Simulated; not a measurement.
**LaGaO3 — quadrupolar parameters**

The cell is a computed structure from the Materials Project (it need not be an observed phase), taken as it stands.

```cif
data_LaGaO3
_symmetry_space_group_name_H-M 'Pnma'
_symmetry_Int_Tables_number 62
_cell_length_a 5.5463
_cell_length_b 7.8505
_cell_length_c 5.5942
_cell_angle_alpha 90.000
_cell_angle_beta 90.000
_cell_angle_gamma 90.000
loop_
_atom_site_label
_atom_site_type_symbol
_atom_site_symmetry_multiplicity
_atom_site_Wyckoff_symbol
_atom_site_fract_x
_atom_site_fract_y
_atom_site_fract_z
La La 4 c 0.4952 0.2500 0.5081
Ga Ga 4 b 0.0000 0.5000 0.5000
O9 O 8 d 0.7444 0.4555 0.7458
O10 O 4 c 0.4991 0.7500 0.9187
```

One atom of each set is listed.

Method: Kohn–Sham DFT, r2SCAN, plane waves and PAW, scalar-relativistic, 500 eV cutoff, Γ-centred 5×3×5 k-points, Fermi–Dirac smearing 0.02 eV.

V_zz is the principal component of the electric field gradient with the largest magnitude, η = (V_xx − V_yy)/V_zz and C_Q = eQV_zz/h.

La-139: I = 7/2, Q = 206.0 mb; 71Ga: I = 3/2, Q = 107.0 mb; 17O: I = 5/2, Q = -25.58 mb. Quadrupole moments are those of Pyykkö's year-2017 table.

| site | atoms | first shell | V_zz (10²¹ V/m²) | η | C_Q (MHz) |
| --- | --- | --- | --- | --- | --- |
| La | 4 | 5 O at 2.39–2.54 Å; also 2 O at 2.79–2.85 Å | -11.22 | 0.65 | -55.9 |
| Ga | 4 | 6 O at 2.00–2.01 Å | -0.82 | 0.14 | -2.12 |
| O9 | 8 | 2 Ga at 2.00–2.01 Å, angle 160°; also 4 La at 2.51–3.10 Å | 5.88 | 0.04 | -3.63 |
| O10 | 4 | 2 Ga at 2.01 Å, 1 La at 2.39 Å; also 3 La at 2.79–3.21 Å | 6.01 | 0.22 | -3.72 |

At La V_zz points along its shortest bond, to O (within 7°). At O9 V_zz points along the line of its two bonds (within 5°).

At this cell the r2SCAN pressure is -5 GPa, so with r2SCAN the cell would shrink if it were relaxed. The entry's cell may itself be off. Without spin–orbit coupling (the program notes it for La) the gradients can shift by some per cent, and by up to a factor of two, as the program warns.

The run took 64 s of wall time (64 s of CPU time) and 1.3 GiB at its peak, on 1 thread of Intel Xeon 6975P-C (Granite Rapids) (x86_64; 44 cores open to the job, memory cap 2.5 GiB, no GPU), a shared host with a load of 0.7 a core.
